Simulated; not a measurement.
## Molecular dynamics of CdAu

Computed with an electronic-structure code (plane waves, PAW, 420 eV cutoff): PBE, scalar-relativistic, no spin polarisation, 2×2×3 k-mesh, Gaussian smearing of 0.05 eV; PAW files: the program's generated set soft_2.

The chain of runs began from a cell as deposited in COD, expanded in volume. The relaxation kept the space group but changed the cell's proportions, one axis by 4 % at equal volume, so the results may not describe the measured structure.

A 2×2×1 supercell of the relaxed crystal (16 atoms) starts from its ideal positions with Maxwell–Boltzmann velocities for 1200 K; NVT with a Langevin thermostat, time step 1.5 fs.

```xyz
16
Lattice="9.530 0.000 0.000 0.000 6.722 0.000 0.000 0.000 4.854" Properties=species:S:1:pos:R:3 pbc="T T T"
Cd    1.191    0.000    1.397
Cd    3.574    0.000    3.457
Au    1.191    1.681    3.856
Au    3.574    1.681    0.998
Cd    1.191    3.361    1.397
Cd    3.574    3.361    3.457
Au    1.191    5.042    3.856
Au    3.574    5.042    0.998
Cd    5.956    0.000    1.397
Cd    8.338    0.000    3.457
Au    5.956    1.681    3.856
Au    8.338    1.681    0.998
Cd    5.956    3.361    1.397
Cd    8.338    3.361    3.457
Au    5.956    5.042    3.856
Au    8.338    5.042    0.998
```

Task: How do temperature, potential energy and pressure develop over the first steps?

Result: Kinetic energy flows into the lattice: the temperature goes from 1125 K to a minimum of 845 K at 22.5 fs and stands at 884 K after 60 fs, with the potential energy 97 meV/atom over the start. Starting from the bottom of their wells, the modes swing together and trade kinetic for potential energy, and the thermostat adds or takes energy besides: kinetic plus potential energy has changed by 66 meV/atom at the last step. On so few atoms its random kicks make the temperature jump from step to step. The run is far too short for thermal averages. The temperature counts 3N degrees of freedom, and the pressure holds the kinetic part.

```csv
t (fs),T (K),E_pot − E_pot(0) (meV/atom),P (GPa),rms shift (Å)
0.0,1125,0.0,0.79,0.000
3.0,1058,0.3,0.76,0.013
6.0,1097,1.4,0.83,0.026
9.0,1123,3.1,0.91,0.038
12.0,1065,5.7,0.97,0.051
15.0,952,8.9,1.01,0.063
18.0,964,12.6,1.17,0.074
21.0,856,16.7,1.27,0.085
24.0,851,21.1,1.47,0.095
27.0,899,25.9,1.72,0.105
30.0,967,31.1,2.00,0.115
33.0,1018,36.8,2.28,0.126
36.0,1010,43.0,2.54,0.137
39.0,921,49.5,2.74,0.147
42.0,917,55.7,3.00,0.157
45.0,1038,62.4,3.35,0.167
48.0,956,69.6,3.57,0.178
51.0,884,76.5,3.79,0.187
54.0,950,83.3,4.10,0.197
57.0,916,90.5,4.35,0.206
60.0,884,97.0,4.58,0.214
```

Task: At t = 46.5 fs the atoms stand as follows. Give the forces (eV/Å).
```xyz
16
Lattice="9.530 0.000 0.000 0.000 6.722 0.000 0.000 0.000 4.854" Properties=species:S:1:pos:R:3 pbc="T T T"
Cd    1.019    0.136    1.471
Cd    3.637   -0.144    3.420
Au    1.142    1.595    3.764
Au    3.545    1.782    1.044
Cd    1.099    3.382    1.277
Cd    3.553    3.534    3.558
Au    1.242    5.174    3.737
Au    3.567    5.213    0.933
Cd    6.084   -0.133    1.440
Cd    8.274    0.098    3.321
Au    5.940    1.786    3.932
Au    8.377    1.606    0.946
Cd    6.025    3.175    1.314
Cd    8.178    3.273    3.356
Au    5.862    5.053    3.883
Au    8.509    5.137    0.999
```

Result: 
```
atom     Fx     Fy     Fz
 Cd1   1.58  -0.35  -0.76
 Cd2  -0.12   1.37  -0.30
 Au3   0.51   0.53   0.46
 Au4  -0.15  -0.22   0.08
 Cd5   0.42   0.01   0.06
 Cd6  -0.30  -1.08  -0.54
 Au7  -0.57  -0.34   0.29
 Au8  -0.23  -0.18   0.75
 Cd9  -0.39   0.18  -0.17
Cd10  -0.27  -0.58   0.85
Au11  -0.70  -0.81  -0.75
Au12  -0.47   0.51  -0.41
Cd13  -0.23   0.89   0.79
Cd14   0.65   0.75   0.22
Au15   0.95  -0.11  -0.06
Au16  -0.66  -0.58  -0.51
```

Run time: 5.7 min on 8 threads of Arm Neoverse V2, with other jobs on the host, peak memory 2.1 GiB.

No spin–orbit coupling, a notable omission for heavy elements. The k-mesh is coarse, so small energy differences aren't converged.
